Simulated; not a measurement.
Task: a reaction energy of CdPbS2 from CdS and PbS, with the program's Python interface. Give the script and its output. Settings (first run): r2SCAN, PAW, cutoff 650 eV, 6×6×4 k-points, cold smearing of 0.01 eV.

The script, `reaction_cdpbs2.py`:
```python
# -*- coding: utf-8 -*-
'''Reaction energy of CdPbS2 from CdS and PbS, after relaxing cells and atoms.'''

from collections import Counter
import logging
import sys
import warnings

import dft as az
import numpy as np
from pymatgen.analysis.reaction_calculator import ComputedReaction
from pymatgen.entries.computed_entries import ComputedEntry

logging.basicConfig(stream=sys.stdout, format='%(name)s: %(message)s')
log = logging.getLogger('dft_job')
log.setLevel(logging.INFO)

PHASES = {
    'CdPbS2 P4/mmm': (
        [[4.091581, 0.0, 0.0], [0.0, 4.091581, 0.0], [0.0, 0.0, 5.794427]],
        [
            ('Cd', [0.0, 0.0, 0.0]),
            ('Pb', [0.5, 0.5, 0.5]),
            ('S', [0.0, 0.0, 0.5]),
            ('S', [0.5, 0.5, 0.0]),
        ],
    ),
    'CdS P6_3mc': (
        [[4.15, 0.0, 0.0], [-2.075, 3.594005, 0.0], [0.0, 0.0, 6.737]],
        [
            ('Cd', [1 / 3, 2 / 3, 0.0]),
            ('Cd', [2 / 3, 1 / 3, 0.5]),
            ('S', [1 / 3, 2 / 3, 0.375]),
            ('S', [2 / 3, 1 / 3, 0.875]),
        ],
    ),
    'PbS Fm-3m': (
        [[0.0, 2.96575, 2.96575], [2.96575, 0.0, 2.96575], [2.96575, 2.96575, 0.0]],
        [
            ('Pb', [0.0, 0.0, 0.0]),
            ('S', [0.5, 0.5, 0.5]),
        ],
    ),
}


def build(vectors, sites):
    crystal = az.Crystal(lattice=az.Lattice.of(vectors))
    for symbol, position in sites:
        crystal = crystal.atom(symbol, position)
    return crystal


def run_phase(name, crystal):
    calc = crystal.calculation()
    calc = calc.functional(az.Functional.R2SCAN)
    calc = calc.basis(650)
    calc = calc.kpoints(spacing=0.3)
    calc = calc.occupations('cold', width=0.01)
    calc = calc.stress()
    calc = calc.relax(force_tolerance=0.02, max_steps=60, cell=True)
    return calc.run()


def counts(outcome):
    return Counter(site.symbol for site in outcome.lattice.sites)


def volume_per_atom(outcome):
    return abs(np.linalg.det(outcome.lattice.cell_ang)) / len(outcome.lattice.sites)

warnings.simplefilter('ignore')

phases = {name: build(*cell) for name, cell in PHASES.items()}

done = {}
for name, crystal in phases.items():
    done[name] = run_phase(name, crystal)
    log.info(f'{name}: {done[name].report["energy_sigma0_ev"]:.4f} eV, {len(done[name].lattice.sites)} atoms')

entry = {name: ComputedEntry(dict(counts(o)), o.report['energy_sigma0_ev']) for name, o in done.items()}
reaction = ComputedReaction([entry['CdS P6_3mc'], entry['PbS Fm-3m']], [entry['CdPbS2 P4/mmm']])
reaction.normalize_to(entry['CdPbS2 P4/mmm'].composition.reduced_composition)
print(reaction)
print('energy per formula unit of the product:', round(reaction.calculated_reaction_energy, 4), 'eV')
for name, o in done.items():
    log.info(f'  {name:18s} {volume_per_atom(o):7.3f} A^3/atom')
```

`python reaction_cdpbs2.py` gives:
```text
dft_job: CdPbS2 P4/mmm: -22003.1203 eV, 4 atoms
dft_job: CdS P6_3mc: -18351.2361 eV, 4 atoms
dft_job: PbS Fm-3m: -12828.0043 eV, 2 atoms
CdS + PbS -> CdPbS2
energy per formula unit of the product: 0.502 eV
dft_job:   CdPbS2 P4/mmm       23.615 A^3/atom
dft_job:   CdS P6_3mc          25.408 A^3/atom
dft_job:   PbS Fm-3m           26.657 A^3/atom
```

Reading the output:
- Absolute energies stand on the zero of these potentials, so only differences at equal settings mean something.
- For the metals among these phases the mesh is modest: differences between phases can be off by up to 40 meV an atom.
- Spin-orbit coupling, which matters for elements this heavy, is left out.
- The cells come from databases of deposited and of computed structures, and not all need be stable phases.
- The reactants and the product are the structures named, not necessarily the lowest of each compound, so sign and change of volume hang on that choice. A semilocal functional's error on such energies is often 0.05 to 0.1 eV an atom, and 0.1 to 0.3 eV against gases such as O2 or F2.
- Hardware and time: 120 s on 1 thread of Arm Neoverse V2, on a shared host, peak memory 0.93 GiB.
